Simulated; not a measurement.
The system is CaNi3.

```
CELL_PARAMETERS angstrom
2.48857 1.43678 7.99706
-2.48857 1.43678 7.99706
0.00000 -2.87355 7.99706
ATOMIC_POSITIONS crystal
Ni 0.50000 0.50000 0.50000
Ni 0.33253 0.33253 0.33253
Ni 0.66747 0.66747 0.66747
Ni 0.58020 0.08266 0.58020
Ni 0.58020 0.58020 0.08266
Ni 0.08266 0.58020 0.58020
Ni 0.41980 0.91734 0.41980
Ni 0.41980 0.41980 0.91734
Ni 0.91734 0.41980 0.41980
Ca 0.00000 0.00000 0.00000
Ca 0.14031 0.14031 0.14031
Ca 0.85969 0.85969 0.85969
```

The cell is a database's computed one.

- Program: an electronic-structure code
- Task: relaxation of cell and atoms
- Functional: BLYP
- Dispersion: D3(BJ)
- Potentials or basis: built-in PAW
- Cutoff: 420 eV (not typed: the program's choice for these potentials)
- k mesh: 6 × 6 × 6
- Occupations: fermi-dirac, width 0.05 eV
- Spin: collinear spin, ferromagnetic start
- Starting moments: [1.0, 1.0, 1.0, 1.0, 1.0, 1.0, 1.0, 1.0, 1.0, 0.0, 0.0, 0.0] μB

At the start: volume 14.30 Å³/atom.

Task: How do energy, volume and symmetry change on relaxing?

Result: It ends after 6 steps and the volume is 13.79 Å³/atom (-3.6 %); space group R-3m (No. 166, to 0.05 Å); moment 1.99 μB per cell.

The path:
```
step  energy change (eV)  largest force (eV/Å)  volume (Å³)
   1              0.0000                0.1111       171.56
   2             -0.0850                0.0962       166.72
   3             -0.0901                0.1164       165.11
   4             -0.0912                0.0205       165.64
   5             -0.0924                0.0038       165.46
   6             -0.0909                0.0038       165.46
```

Final structure:
```yaml
crystal:
  lattice:
    - [2.44841, 1.41359, 7.96758]
    - [-2.44841, 1.41359, 7.96758]
    - [0.00000, -2.82718, 7.96758]
  atoms:
    - { symbol: Ni, position: [0.50000, 0.50000, 0.50000] }
    - { symbol: Ni, position: [0.33261, 0.33261, 0.33261] }
    - { symbol: Ni, position: [0.66739, 0.66739, 0.66739] }
    - { symbol: Ni, position: [0.58168, 0.08159, 0.58168] }
    - { symbol: Ni, position: [0.58168, 0.58168, 0.08159] }
    - { symbol: Ni, position: [0.08159, 0.58168, 0.58168] }
    - { symbol: Ni, position: [0.41832, 0.91841, 0.41832] }
    - { symbol: Ni, position: [0.41832, 0.41832, 0.91841] }
    - { symbol: Ni, position: [0.91841, 0.41832, 0.41832] }
    - { symbol: Ca, position: [0.00000, 0.00000, 0.00000] }
    - { symbol: Ca, position: [0.14035, 0.14035, 0.14035] }
    - { symbol: Ca, position: [0.85965, 0.85965, 0.85965] }
```

Caveat: the plane-wave basis is chosen anew once the cell has moved, so the energies of steps on either side of that aren't comparable; the PAW data sets come from PBE, with cores solved anew for the run's functional, which leaves a small shift of forces and pressure.

Time and hardware: the BLYP+D3(BJ) cell relaxation behind this (12 atoms in its input) needed 3.2 min on 2 threads of Intel Xeon Platinum 8559C (Emerald Rapids). Command: `dft run input.yaml --threads 2 --pin off --max-ram 5120MiB --backend cpu --events-out ev --progress --plain --runs-dir out`. The host was shared with other jobs. The program was a development build.
